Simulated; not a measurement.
What a trial cell of Sr2HfO4 relaxes into

Theory: DFT PBE, scalar-relativistic, plane waves, PAW. Cutoff 420 eV, Gaussian smearing, Γ-centred meshes. Cell and atoms relax first on a coarse mesh and then on a finer one. In between, the cell is made exact in the group found at 0.06 Å. In metals the finer mesh still leaves noise of several meV/atom or more. The steps can't lower the symmetry of their start. No spin polarisation.

A trial structure of Sr2HfO4 was built thus: random cell by space group and Wyckoff sites (P6/mmm, No. 191). Lengths were set from tabulated atomic sizes, so they are only a guess.

```xyz
7
Lattice="3.8352 0.0000 0.0000 -1.9176 3.3214 0.0000 0.0000 0.0000 9.6450" Properties=species:S:1:pos:R:3 pbc="T T T"
Sr    0.0000    0.0000    2.3792
Sr    0.0000    0.0000    7.2659
Hf    0.0000    0.0000    4.8225
O     1.9176    0.0000    4.8225
O    -0.9588    1.6607    4.8225
O     0.9588    1.6607    4.8225
O     0.0000    0.0000    0.0000
```

Energies over the elements count from the elements' standard structures at the same level (O₂ as a molecule), with no fitted energy shifts.

Q: What does it relax into?

A: The symmetry stays P6/mmm (No. 191). The volume per atom grows by 51.8 %, from 17.6 to 26.7 Å³. The shortest distance goes from 1.92 Å (Hf–O and O–O) to 2.10 Å (Sr–O). The energy falls by about 1.4 eV/atom (the start's value is from the coarse mesh). Conventional cell: a = 4.313 Å, c = 11.579 Å. Around Sr lie 1 O at 2.10 Å and 1 Hf at 3.69 Å; Hf is surrounded by 6 O at 2.16 Å and 2 Sr at 3.69 Å; O on a site of symmetry mmm is surrounded by 2 Hf at 2.16 Å and 4 O at 2.16 Å; O on a site of symmetry 6/mmm is surrounded by 2 Sr at 2.10 Å.

```yaml
crystal:
  lattice:
    - [4.31328, 0.00000, 0.00000]
    - [-2.15664, 3.73541, 0.00000]
    - [0.00000, 0.00000, 11.57914]
  atoms:
    - { symbol: Sr, position: [0.00000, 0.00000, 0.18126] }
    - { symbol: Sr, position: [0.00000, 0.00000, 0.81874] }
    - { symbol: Hf, position: [0.00000, 0.00000, 0.50000] }
    - { symbol: O, position: [0.50000, 0.00000, 0.50000] }
    - { symbol: O, position: [0.00000, 0.50000, 0.50000] }
    - { symbol: O, position: [0.50000, 0.50000, 0.50000] }
    - { symbol: O, position: [0.00000, 0.00000, 0.00000] }
```

Q: Give its energy and gap.

A:

| Quantity | Value |
| --- | --- |
| Formation energy | −1.09 eV/atom |
| Gap on the 12×12×4 mesh of the 7-atom cell | 0 eV (a metal) |

The last run used Gaussian smearing of 0.10 eV. Spin–orbit coupling, which can matter for Hf, is left out. Symmetry constrained the relaxation, so the result can be a saddle point. Another cell of Sr2HfO4 relaxed alike, in I4/mmm (a Materials Project cell), lies 2.04 eV/atom lower, so this cell isn't the stable form at this level.

Wall times with 7 atoms in the input, where recorded: PBE single point, 6.3 s; PBE cell relaxation (3 runs), 78 s to 3.9 min each. They ran on one thread of Arm Neoverse V1. Launch command: `dft run input.yaml --threads 1 --pin off --max-ram 2560MiB --backend cpu --events-out ev --progress --plain --runs-dir out`. The times give a sense of scale, and aren't a controlled comparison. The hosts were shared, and the program was a development build.
